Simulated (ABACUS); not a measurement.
Here is an ABACUS 3.10.1 calculation.

File INPUT:

```
INPUT_PARAMETERS
suffix              ReSe2
calculation         scf
basis_type          pw
pseudo_dir          ./
symmetry            1
dft_functional      pbe
ecutwfc             87
pseudo_rcut         7
nspin               1
nbands              113
ks_solver           dav
smearing_method     fd
smearing_sigma      0.00367493
scf_thr             1e-08
scf_nmax            100
mixing_type         broyden
mixing_beta         0.7
cal_force           1
cal_stress          1
kpar                4
```

The input STRU:

```
ATOMIC_SPECIES
Re 186.2070 Re.upf
Se 78.9710 Se.upf

LATTICE_CONSTANT
1.8897261246

LATTICE_VECTORS
6.6065000000 0.0000000000 0.0000000000
-3.2505440691 5.8810702610 0.0000000000
-1.7331874072 -1.2020717223 6.3879812794

ATOMIC_POSITIONS
Direct

Re
0.0
4
0.2482430000 0.6928730000 0.5050280000 1 1 1
0.7533510000 0.3034440000 0.4900730000 1 1 1
0.6917350000 0.6909560000 0.5040110000 1 1 1
0.3035920000 0.2968820000 0.4879280000 1 1 1

Se
0.0
8
0.0213710000 0.8867730000 0.2935090000 1 1 1
0.9901000000 0.1252150000 0.7119090000 1 1 1
0.0112750000 0.6400730000 0.7812110000 1 1 1
0.9885570000 0.3730130000 0.2283590000 1 1 1
0.5140360000 0.6449070000 0.7781220000 1 1 1
0.4735970000 0.3582190000 0.2225550000 1 1 1
0.5054150000 0.8756540000 0.2892810000 1 1 1
0.4849270000 0.1149550000 0.7004660000 1 1 1
```

KPT

```
K_POINTS
0
Gamma
5 5 4 0 0 0
```

Potentials or basis: PseudoDojo NC SR 0.4.1 PBE standard, plane waves.

Launch:

```console
$ OMP_NUM_THREADS=1 mpirun -np 4 abacus > log
```

What does it give for the largest force?

3.958 eV/Å.

What does it give for the pressure?

8.4 GPa.

Predict the band gap on the k mesh.

0.73 eV, indirect (least direct gap 0.86 eV).

Forces on the atoms (eV/Å):
```
Re  -1.093 -0.096 -0.039
Re  -0.106  0.826  1.013
Re   1.387  2.129  0.309
Re  -2.731 -0.582  2.226
Se  -0.357 -1.404 -0.116
Se   0.088  0.248 -0.737
Se   0.033  0.317 -1.162
Se   0.253 -1.383 -0.595
Se   0.752 -1.442  2.345
Se   1.112  1.116 -3.631
Se   0.079  1.346 -1.580
Se   0.584 -1.077  1.967
```

Caveat: spin-orbit coupling is left out, which moves the levels of the heavy elements; an odd mesh through Γ misses points on the zone boundary, where band edges often lie.

Run time: the PBE single point behind this (12 atoms in its input) took 13 min of wall time on 4 MPI ranks of Intel Xeon 6975P-C (Granite Rapids). The host was shared with other jobs, which can slow a run.
